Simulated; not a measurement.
**InTe: input, output and frames of a trajectory**

These are results of DFT PBE, scalar-relativistic, plane waves, PAW, not measurements. The runs took a 420 eV cutoff, a shifted (0.5, 0.5, 0.5 steps) 2×2×2 mesh and Fermi–Dirac smearing (0.05 eV). The mesh is coarse. No spin polarisation.

16 atoms, starting at 1.01 times the perfect crystal's volume (space group Pm-3m, the cell as given, not relaxed at this level); Langevin thermostat at 450 K (friction 0.02 fs⁻¹), fixed cell; 20 steps of 6 fs. The run is short and not equilibrated. The time step is on the long side.

Self-consistency was reached.

Time: 100 s on 4 threads of Arm Neoverse V2, with other jobs on the host, peak memory 1.3 GiB.

Command:
```bash
dft run input.yaml --threads 4 --pin off --max-ram 5120MiB --backend cpu --events-out ev --progress --plain --runs-dir out
```

Input:
```yaml
crystal:
  lattice:
    - [7.2439868872, 0.0, 0.0]
    - [0.0, -7.2439868872, 0.0]
    - [0.0, 0.0, -7.2439868872]
  atoms:
    - { symbol: In, position: [0.0, 0.5, 0.5] }
    - { symbol: In, position: [0.0, 0.5, 0.0] }
    - { symbol: In, position: [0.0, 0.0, 0.5] }
    - { symbol: In, position: [0.0, 0.0, 0.0] }
    - { symbol: In, position: [0.5, 0.5, 0.5] }
    - { symbol: In, position: [0.5, 0.5, 0.0] }
    - { symbol: In, position: [0.5, 0.0, 0.5] }
    - { symbol: In, position: [0.5, 0.0, 0.0] }
    - { symbol: Te, position: [0.25, 0.25, 0.25] }
    - { symbol: Te, position: [0.25, 0.25, 0.75] }
    - { symbol: Te, position: [0.25, 0.75, 0.25] }
    - { symbol: Te, position: [0.25, 0.75, 0.75] }
    - { symbol: Te, position: [0.75, 0.25, 0.25] }
    - { symbol: Te, position: [0.75, 0.25, 0.75] }
    - { symbol: Te, position: [0.75, 0.75, 0.25] }
    - { symbol: Te, position: [0.75, 0.75, 0.75] }
basis:
  ecutwfc: 420
kpoints:
  mp_grid: { grid: [2, 2, 2], shift: [0.5, 0.5, 0.5] }
hamiltonian:
  xc: pbe
scf:
  occupations: { method: fermi_dirac, width: 0.05 }
  lower_state_search: "off"
  convergence: { dr2_threshold: 1.0e-07 }
output:
  forces: true
  stress: true
md:
  timestep: 6.0
  n_steps: 20
  ensemble: nvt_langevin
  temperature: 450.0
  initial_velocities: maxwell_boltzmann
  seed: 66729
  friction: 0.02
```

Output (its end):
```
...
md step    20: t =   120.00 fs T =   739.3 K  F+E_penalty+E_count = -100622.68342804 eV  E_kin = 1.529090 eV  P_inst = 13.3930 GPa (6 SCF iters)
SCF converged after 6 iterations
Free energy (F): -100622.683428 eV
Harris-Foulkes:  -100622.683428 eV  (|F-HF|=8.73e-10)
Internal energy: -100622.683335 eV  (E = F + TS)
E sigma→0 (E₀):  -100622.683382 eV
Entropy (-TS):   -0.000093 eV (-0.006 meV/atom)
Fermi energy:    12.931443 eV
--- Per-component energies (eV) ---
  E_band       = -1500.215993
  E_kinetic    = 3411.656055
  E_local      = -15384.676008  (includes V_loc(G=0)·N_el)
  E_nonlocal   = 455.137358
  E_hartree    = 8557.099191
  E_xc         = -2739.661052
  E_vxc        = -1656.985584  (∫ρ·V_xc dr)
  E_paw        = -70522.358655  (= ΣΔE_a)
  E_vpaw       = -5439.543502  (= ΣTr[D̂ρ^β])
  E_aug_tail   = -0.001260  (compensation charges beyond the density's cutoff)
  E_ewald      = -24399.878965
  E_smearing   = -0.000093  (= −TS)
  E_closure    = 0.000000  (closes the sum)
  Σ components = -100622.683428   (vs F -100622.683428, Δ=0.00e0)
--- Forces (eV/Å), atoms counted from 1 ---
  atom   1  In     0.20754997    -0.09245349     0.52183104
  atom   2  In     0.40312629    -0.35661138    -0.09740135
  atom   3  In     0.24955736    -0.04086013     0.04928907
  atom   4  In     0.10188247     0.26398976     0.12716425
  atom   5  In    -0.57078692     0.59748278     0.33931519
  atom   6  In    -0.72742833     0.86073025    -0.81297685
  atom   7  In    -0.43957734    -0.05737705    -0.35376877
  atom   8  In    -0.42803156    -0.44464595    -0.22967708
  atom   9  Te    -0.18800660    -0.07638697    -0.06672712
  atom  10  Te     0.36921488     0.13230189     0.01497836
  atom  11  Te    -0.29947048     0.01674358    -0.64382386
  atom  12  Te    -0.92805611    -0.19132307     0.55359322
  atom  13  Te     0.45268116    -0.35852655    -0.80620036
  atom  14  Te    -0.30083046     0.71060179     0.88240304
  atom  15  Te     0.47586760     0.11932919     0.30261649
  atom  16  Te     1.62230289    -1.08299526     0.21937933
  max |Σ_I F_I| component: 5.41e-6 eV/Å
--- Stress (GPa, compression-positive) ---
       12.941500      -0.336783       0.062919
       -0.336783      12.780993      -0.127901
        0.062919      -0.127901      13.167490
  P = ⅓ Tr σ = 12.9633 GPa (129.633 kbar)
--- MD trajectory: 20 steps, t = 0.0 → 120.0 fs ---
  final state: T = 739.3 K   F+E_penalty+E_count = -100622.68342804 eV   E_kin = 1.529090 eV
```

Frames along the run (Å, eV/Å; dE is the potential energy from the first frame):

```xyz
16
Lattice="7.244 0.000 0.000 0.000 -7.244 0.000 0.000 0.000 -7.244" Properties=species:S:1:pos:R:3:forces:R:3 pbc="T T T" time_fs=0.00 dE_eV=0.0000 T_K=422
In    0.000   -3.622   -3.622    0.000    0.000    0.000
In    0.000   -3.622    0.000    0.000    0.000    0.000
In    0.000    0.000   -3.622    0.000    0.000    0.000
In    0.000    0.000    0.000    0.000    0.000    0.000
In    3.622   -3.622   -3.622    0.000    0.000    0.000
In    3.622   -3.622    0.000    0.000    0.000    0.000
In    3.622    0.000   -3.622    0.000    0.000    0.000
In    3.622    0.000    0.000    0.000    0.000    0.000
Te    1.811   -1.811   -1.811    0.000    0.000    0.000
Te    1.811   -1.811   -5.433    0.000    0.000    0.000
Te    1.811   -5.433   -1.811    0.000    0.000    0.000
Te    1.811   -5.433   -5.433    0.000    0.000    0.000
Te    5.433   -1.811   -1.811    0.000    0.000    0.000
Te    5.433   -1.811   -5.433    0.000    0.000    0.000
Te    5.433   -5.433   -1.811    0.000    0.000    0.000
Te    5.433   -5.433   -5.433    0.000    0.000    0.000
16
Lattice="7.244 0.000 0.000 0.000 -7.244 0.000 0.000 0.000 -7.244" Properties=species:S:1:pos:R:3:forces:R:3 pbc="T T T" time_fs=12.00 dE_eV=0.0513 T_K=387
In    0.028   -3.639   -3.632   -0.213    0.152    0.000
In    0.003   -3.640    0.020   -0.136    0.113   -0.021
In    0.038    0.022   -3.631   -0.043   -0.166    0.086
In    0.002    0.035   -0.007    0.063   -0.196   -0.044
In    3.609   -3.643   -3.599    0.177    0.069   -0.139
In    3.605   -3.619    0.006    0.177    0.018    0.082
In    3.648   -0.031   -3.616   -0.084    0.014    0.021
In    3.641    0.014   -0.013   -0.107   -0.059   -0.006
Te    1.791   -1.865   -1.800   -0.079    0.434   -0.076
Te    1.812   -1.836   -5.451    0.004    0.202    0.086
Te    1.814   -5.397   -1.803    0.053   -0.426   -0.004
Te    1.807   -5.424   -5.432    0.189   -0.185    0.006
Te    5.410   -1.825   -1.799    0.122    0.015   -0.096
Te    5.435   -1.794   -5.445    0.039   -0.210    0.100
Te    5.443   -5.430   -1.803   -0.023   -0.004   -0.092
Te    5.446   -5.454   -5.438   -0.139    0.228    0.098
16
Lattice="7.244 0.000 0.000 0.000 -7.244 0.000 0.000 0.000 -7.244" Properties=species:S:1:pos:R:3:forces:R:3 pbc="T T T" time_fs=18.00 dE_eV=0.1083 T_K=494
In    0.041   -3.643   -3.629   -0.297    0.194   -0.045
In    0.011   -3.648    0.031   -0.212    0.184    0.004
In    0.065    0.021   -3.638   -0.087   -0.206    0.118
In    0.006    0.061   -0.015    0.087   -0.317   -0.048
In    3.605   -3.657   -3.591    0.255    0.123   -0.200
In    3.597   -3.628    0.012    0.284    0.040    0.106
In    3.665   -0.047   -3.603   -0.105    0.027    0.013
In    3.652    0.012   -0.015   -0.147   -0.060   -0.014
Te    1.788   -1.889   -1.793   -0.094    0.641   -0.116
Te    1.817   -1.840   -5.461   -0.041    0.239    0.141
Te    1.821   -5.377   -1.794    0.077   -0.650   -0.020
Te    1.810   -5.424   -5.428    0.249   -0.227    0.026
Te    5.408   -1.830   -1.794    0.149    0.010   -0.130
Te    5.428   -1.783   -5.454    0.103   -0.294    0.144
Te    5.455   -5.425   -1.803   -0.047   -0.011   -0.142
Te    5.452   -5.460   -5.443   -0.175    0.308    0.164
16
Lattice="7.244 0.000 0.000 0.000 -7.244 0.000 0.000 0.000 -7.244" Properties=species:S:1:pos:R:3:forces:R:3 pbc="T T T" time_fs=30.00 dE_eV=0.2466 T_K=386
In    0.051   -3.669   -3.621   -0.329    0.331   -0.121
In    0.020   -3.661    0.054   -0.288    0.382    0.038
In    0.103    0.019   -3.638   -0.149   -0.315    0.098
In    0.009    0.125   -0.025    0.161   -0.625   -0.013
In    3.625   -3.693   -3.563    0.258    0.289   -0.346
In    3.583   -3.658    0.016    0.419    0.156    0.176
In    3.689   -0.076   -3.569   -0.144    0.030   -0.039
In    3.669   -0.004   -0.011   -0.230   -0.066   -0.026
Te    1.768   -1.920   -1.783   -0.027    0.879   -0.111
Te    1.832   -1.844   -5.459   -0.231    0.259    0.172
Te    1.844   -5.350   -1.786    0.055   -0.967   -0.054
Te    1.808   -5.420   -5.423    0.428   -0.288    0.086
Te    5.413   -1.839   -1.786    0.119   -0.002   -0.149
Te    5.400   -1.774   -5.466    0.326   -0.346    0.204
Te    5.477   -5.422   -1.812   -0.055   -0.048   -0.164
Te    5.466   -5.457   -5.457   -0.315    0.331    0.251
16
Lattice="7.244 0.000 0.000 0.000 -7.244 0.000 0.000 0.000 -7.244" Properties=species:S:1:pos:R:3:forces:R:3 pbc="T T T" time_fs=36.00 dE_eV=0.3187 T_K=394
In    0.050   -3.682   -3.614   -0.289    0.414   -0.148
In    0.025   -3.669    0.061   -0.320    0.493    0.034
In    0.118    0.023   -3.637   -0.163   -0.393    0.089
In    0.010    0.155   -0.021    0.184   -0.782   -0.021
In    3.642   -3.711   -3.553    0.203    0.386   -0.383
In    3.578   -3.679    0.025    0.479    0.244    0.166
In    3.697   -0.086   -3.556   -0.159    0.008   -0.092
In    3.673   -0.014   -0.016   -0.253   -0.082    0.011
Te    1.760   -1.928   -1.772   -0.024    0.909   -0.114
Te    1.843   -1.851   -5.451   -0.307    0.286    0.197
Te    1.856   -5.345   -1.783    0.022   -1.033   -0.120
Te    1.808   -5.417   -5.431    0.502   -0.340    0.178
Te    5.408   -1.840   -1.783    0.130   -0.033   -0.161
Te    5.393   -1.774   -5.473    0.413   -0.320    0.232
Te    5.483   -5.424   -1.823   -0.038   -0.052   -0.119
Te    5.472   -5.452   -5.462   -0.384    0.294    0.251
16
Lattice="7.244 0.000 0.000 0.000 -7.244 0.000 0.000 0.000 -7.244" Properties=species:S:1:pos:R:3:forces:R:3 pbc="T T T" time_fs=48.00 dE_eV=0.4574 T_K=346
In    0.053   -3.696   -3.607   -0.171    0.544   -0.180
In    0.031   -3.671    0.064   -0.380    0.605    0.038
In    0.137    0.033   -3.629   -0.170   -0.538    0.002
In    0.015    0.203   -0.018    0.254   -0.999    0.006
In    3.683   -3.749   -3.549    0.057    0.596   -0.357
In    3.566   -3.721    0.047    0.594    0.404    0.026
In    3.695   -0.094   -3.531   -0.172   -0.084   -0.242
In    3.699   -0.025   -0.029   -0.354   -0.099    0.106
Te    1.747   -1.945   -1.739    0.009    0.855   -0.217
Te    1.870   -1.870   -5.446   -0.465    0.434    0.354
Te    1.880   -5.367   -1.784   -0.023   -0.960   -0.186
Te    1.823   -5.404   -5.439    0.470   -0.549    0.283
Te    5.399   -1.825   -1.779    0.140   -0.181   -0.219
Te    5.378   -1.776   -5.489    0.588   -0.240    0.317
Te    5.497   -5.429   -1.858    0.005    0.012    0.014
Te    5.480   -5.440   -5.484   -0.381    0.200    0.255
16
Lattice="7.244 0.000 0.000 0.000 -7.244 0.000 0.000 0.000 -7.244" Properties=species:S:1:pos:R:3:forces:R:3 pbc="T T T" time_fs=54.00 dE_eV=0.4883 T_K=373
In    0.059   -3.703   -3.609   -0.096    0.598   -0.165
In    0.032   -3.670    0.058   -0.373    0.591    0.038
In    0.138    0.034   -3.628   -0.184   -0.589   -0.047
In    0.018    0.207   -0.024    0.259   -1.005    0.061
In    3.707   -3.768   -3.556   -0.047    0.691   -0.296
In    3.560   -3.736    0.060    0.598    0.452   -0.091
In    3.688   -0.097   -3.529   -0.157   -0.129   -0.285
In    3.713   -0.030   -0.033   -0.385   -0.085    0.136
Te    1.745   -1.944   -1.723    0.026    0.749   -0.295
Te    1.880   -1.875   -5.447   -0.546    0.457    0.445
Te    1.892   -5.386   -1.788   -0.032   -0.822   -0.174
Te    1.833   -5.405   -5.438    0.372   -0.606    0.272
Te    5.394   -1.813   -1.778    0.148   -0.259   -0.269
Te    5.367   -1.787   -5.496    0.669   -0.143    0.360
Te    5.503   -5.430   -1.873    0.031    0.041    0.099
Te    5.476   -5.428   -5.491   -0.284    0.058    0.211
16
Lattice="7.244 0.000 0.000 0.000 -7.244 0.000 0.000 0.000 -7.244" Properties=species:S:1:pos:R:3:forces:R:3 pbc="T T T" time_fs=66.00 dE_eV=0.5164 T_K=346
In    0.069   -3.719   -3.633    0.005    0.642   -0.057
In    0.033   -3.668    0.043   -0.350    0.454    0.037
In    0.126    0.024   -3.639   -0.150   -0.599   -0.091
In    0.025    0.181   -0.044    0.245   -0.855    0.195
In    3.734   -3.798   -3.559   -0.219    0.808   -0.175
In    3.562   -3.757    0.096    0.511    0.506   -0.363
In    3.692   -0.111   -3.529   -0.216   -0.143   -0.355
In    3.743   -0.042   -0.032   -0.473   -0.035    0.185
Te    1.740   -1.940   -1.689    0.059    0.551   -0.435
Te    1.891   -1.879   -5.440   -0.586    0.497    0.574
Te    1.905   -5.426   -1.790   -0.038   -0.569   -0.145
Te    1.850   -5.407   -5.433    0.115   -0.723    0.220
Te    5.383   -1.787   -1.775    0.198   -0.462   -0.343
Te    5.362   -1.820   -5.501    0.745    0.041    0.409
Te    5.505   -5.432   -1.895    0.126    0.127    0.257
Te    5.452   -5.414   -5.497    0.028   -0.240    0.086
16
Lattice="7.244 0.000 0.000 0.000 -7.244 0.000 0.000 0.000 -7.244" Properties=species:S:1:pos:R:3:forces:R:3 pbc="T T T" time_fs=72.00 dE_eV=0.5211 T_K=367
In    0.069   -3.727   -3.648    0.054    0.644    0.005
In    0.031   -3.661    0.030   -0.327    0.332    0.066
In    0.114    0.018   -3.647   -0.115   -0.590   -0.085
In    0.031    0.161   -0.052    0.219   -0.747    0.245
In    3.745   -3.807   -3.558   -0.315    0.832   -0.131
In    3.567   -3.762    0.110    0.416    0.513   -0.463
In    3.701   -0.121   -3.524   -0.275   -0.124   -0.395
In    3.755   -0.042   -0.024   -0.504   -0.041    0.192
Te    1.740   -1.940   -1.670    0.080    0.482   -0.510
Te    1.898   -1.884   -5.431   -0.553    0.498    0.628
Te    1.904   -5.445   -1.785   -0.042   -0.461   -0.152
Te    1.851   -5.414   -5.427    0.007   -0.724    0.178
Te    5.378   -1.780   -1.770    0.228   -0.522   -0.366
Te    5.371   -1.839   -5.501    0.734    0.137    0.430
Te    5.499   -5.431   -1.899    0.188    0.137    0.316
Te    5.432   -5.413   -5.500    0.206   -0.366    0.041
16
Lattice="7.244 0.000 0.000 0.000 -7.244 0.000 0.000 0.000 -7.244" Properties=species:S:1:pos:R:3:forces:R:3 pbc="T T T" time_fs=84.00 dE_eV=0.5070 T_K=454
In    0.075   -3.747   -3.687    0.097    0.644    0.141
In    0.030   -3.655   -0.003   -0.225    0.154    0.084
In    0.093    0.017   -3.663   -0.077   -0.580   -0.087
In    0.039    0.102   -0.068    0.175   -0.528    0.349
In    3.759   -3.815   -3.559   -0.427    0.786   -0.024
In    3.587   -3.765    0.117    0.170    0.588   -0.585
In    3.711   -0.137   -3.520   -0.319   -0.065   -0.436
In    3.765   -0.027    0.000   -0.519   -0.150    0.163
Te    1.755   -1.924   -1.655    0.070    0.270   -0.506
Te    1.909   -1.887   -5.405   -0.432    0.410    0.579
Te    1.900   -5.478   -1.772    0.000   -0.223   -0.243
Te    1.851   -5.436   -5.432   -0.175   -0.638    0.159
Te    5.374   -1.766   -1.754    0.282   -0.625   -0.443
Te    5.402   -1.875   -5.504    0.631    0.346    0.507
Te    5.499   -5.439   -1.893    0.189    0.222    0.284
Te    5.390   -5.406   -5.507    0.559   -0.610    0.057
16
Lattice="7.244 0.000 0.000 0.000 -7.244 0.000 0.000 0.000 -7.244" Properties=species:S:1:pos:R:3:forces:R:3 pbc="T T T" time_fs=90.00 dE_eV=0.4905 T_K=516
In    0.075   -3.746   -3.703    0.121    0.581    0.188
In    0.025   -3.650   -0.019   -0.139    0.065    0.084
In    0.090    0.011   -3.665   -0.070   -0.527   -0.080
In    0.042    0.066   -0.070    0.159   -0.398    0.367
In    3.759   -3.815   -3.564   -0.450    0.757    0.026
In    3.598   -3.768    0.111    0.052    0.668   -0.591
In    3.717   -0.138   -3.510   -0.326   -0.061   -0.467
In    3.765   -0.010    0.015   -0.498   -0.273    0.132
Te    1.773   -1.916   -1.653    0.040    0.185   -0.438
Te    1.910   -1.886   -5.387   -0.291    0.317    0.487
Te    1.900   -5.488   -1.762   -0.034   -0.147   -0.322
Te    1.857   -5.453   -5.439   -0.324   -0.532    0.205
Te    5.375   -1.764   -1.743    0.299   -0.646   -0.481
Te    5.427   -1.889   -5.505    0.481    0.449    0.551
Te    5.500   -5.445   -1.890    0.214    0.265    0.244
Te    5.370   -5.402   -5.510    0.766   -0.705    0.092
16
Lattice="7.244 0.000 0.000 0.000 -7.244 0.000 0.000 0.000 -7.244" Properties=species:S:1:pos:R:3:forces:R:3 pbc="T T T" time_fs=102.00 dE_eV=0.5312 T_K=566
In    0.079   -3.739   -3.729    0.151    0.387    0.304
In    0.010   -3.632   -0.047    0.086   -0.109    0.006
In    0.065   -0.018   -3.665    0.010   -0.368   -0.001
In    0.054    0.004   -0.063    0.152   -0.152    0.273
In    3.764   -3.822   -3.589   -0.485    0.740    0.175
In    3.632   -3.784    0.118   -0.242    0.858   -0.711
In    3.724   -0.127   -3.499   -0.355   -0.083   -0.484
In    3.765    0.011    0.046   -0.468   -0.474    0.010
Te    1.823   -1.892   -1.646   -0.120    0.054   -0.259
Te    1.907   -1.893   -5.346    0.026    0.179    0.310
Te    1.912   -5.485   -1.747   -0.172   -0.058   -0.451
Te    1.877   -5.490   -5.456   -0.654   -0.373    0.345
Te    5.365   -1.778   -1.730    0.399   -0.610   -0.602
Te    5.481   -1.904   -5.521    0.130    0.592    0.690
Te    5.494   -5.461   -1.888    0.336    0.294    0.189
Te    5.346   -5.397   -5.520    1.206   -0.876    0.207
16
Lattice="7.244 0.000 0.000 0.000 -7.244 0.000 0.000 0.000 -7.244" Properties=species:S:1:pos:R:3:forces:R:3 pbc="T T T" time_fs=108.00 dE_eV=0.5743 T_K=595
In    0.078   -3.732   -3.737    0.165    0.274    0.349
In    0.007   -3.630   -0.062    0.181   -0.188   -0.026
In    0.044   -0.035   -3.655    0.082   -0.292    0.015
In    0.063   -0.024   -0.053    0.123   -0.034    0.218
In    3.767   -3.821   -3.597   -0.517    0.725    0.226
In    3.656   -3.788    0.121   -0.413    0.896   -0.770
In    3.725   -0.121   -3.501   -0.375   -0.096   -0.462
In    3.765    0.013    0.063   -0.448   -0.509   -0.068
Te    1.840   -1.877   -1.636   -0.190    0.000   -0.172
Te    1.909   -1.903   -5.318    0.141    0.143    0.222
Te    1.917   -5.480   -1.744   -0.216   -0.016   -0.509
Te    1.881   -5.506   -5.467   -0.776   -0.305    0.422
Te    5.352   -1.794   -1.723    0.455   -0.544   -0.680
Te    5.504   -1.911   -5.532    0.005    0.646    0.776
Te    5.491   -5.470   -1.897    0.387    0.257    0.246
Te    5.336   -5.394   -5.520    1.394   -0.956    0.213
16
Lattice="7.244 0.000 0.000 0.000 -7.244 0.000 0.000 0.000 -7.244" Properties=species:S:1:pos:R:3:forces:R:3 pbc="T T T" time_fs=120.00 dE_eV=0.6715 T_K=739
In    0.064   -3.691   -3.765    0.208   -0.092    0.522
In   -0.011   -3.643   -0.088    0.403   -0.357   -0.097
In   -0.001   -0.081   -3.628    0.250   -0.041    0.049
In    0.078   -0.084   -0.032    0.102    0.264    0.127
In    3.767   -3.803   -3.620   -0.571    0.597    0.339
In    3.698   -3.790    0.115   -0.727    0.861   -0.813
In    3.732   -0.117   -3.509   -0.440   -0.057   -0.354
In    3.764   -0.006    0.101   -0.428   -0.445   -0.230
Te    1.857   -1.860   -1.608   -0.188   -0.076   -0.067
Te    1.915   -1.919   -5.260    0.369    0.132    0.015
Te    1.932   -5.473   -1.724   -0.299    0.017   -0.644
Te    1.884   -5.532   -5.475   -0.928   -0.191    0.554
Te    5.345   -1.826   -1.710    0.453   -0.359   -0.806
Te    5.558   -1.915   -5.546   -0.301    0.711    0.882
Te    5.485   -5.473   -1.913    0.476    0.119    0.303
Te    5.322   -5.388   -5.520    1.622   -1.083    0.219
```